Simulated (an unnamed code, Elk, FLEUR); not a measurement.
## One calculation of ZnSe, 3 ways

```
Se Zn
1.0
     0.00000    2.83380    2.83380
     2.83380    0.00000    2.83380
     2.83380    2.83380    0.00000
Se Zn
1 1
Direct
  0.75000 0.75000 0.75000
  0.00000 0.00000 0.00000
```

Alike in all runs: task equation of state; functional LDA; k mesh 8 × 8 × 8; occupations fermi-dirac, width 0.05 eV; no spin polarisation; no spin-orbit coupling. LDA stands for any of its common fits.

```json
{"program and potentials": "Elk, all-electron APW+lo, large basis", "plane-wave cutoff (eV)": "-", "notes": "-", "equilibrium volume (Å³/atom)": "21.58", "bulk modulus (GPa)": "71.7"}
{"program and potentials": "FLEUR, all-electron, FLAPW", "plane-wave cutoff (eV)": "-", "notes": "-", "equilibrium volume (Å³/atom)": "21.56", "bulk modulus (GPa)": "73.0"}
{"program and potentials": "unnamed code, all-electron LAPW, scalar-relativistic", "plane-wave cutoff (eV)": "-", "notes": "-", "equilibrium volume (Å³/atom)": "21.58", "bulk modulus (GPa)": "71.7"}
```

The equilibrium volume spans 21.56 (FLEUR, all-electron, FLAPW) to 21.58 Å³/atom (Elk, all-electron APW+lo, large basis), with all-electron results at 21.56 to 21.58. The bulk modulus spans 71.7 (unnamed code, all-electron LAPW, scalar-relativistic) to 73.0 GPa (FLEUR, all-electron, FLAPW), with all-electron results at 71.7 to 73.0.

Differences between rows come from potentials, basis sets and numerical settings, since the functional is the same but for its coding. Runs on potential files found faulty are left out.

Wall times with 2 atoms in the input, where recorded: LDA equation of state in the unnamed code, 3 min on one thread of Intel Xeon at 2.5 GHz (Skylake/Cascade Lake). The hosts were shared, so the times are rough. The unnamed code was a development build.
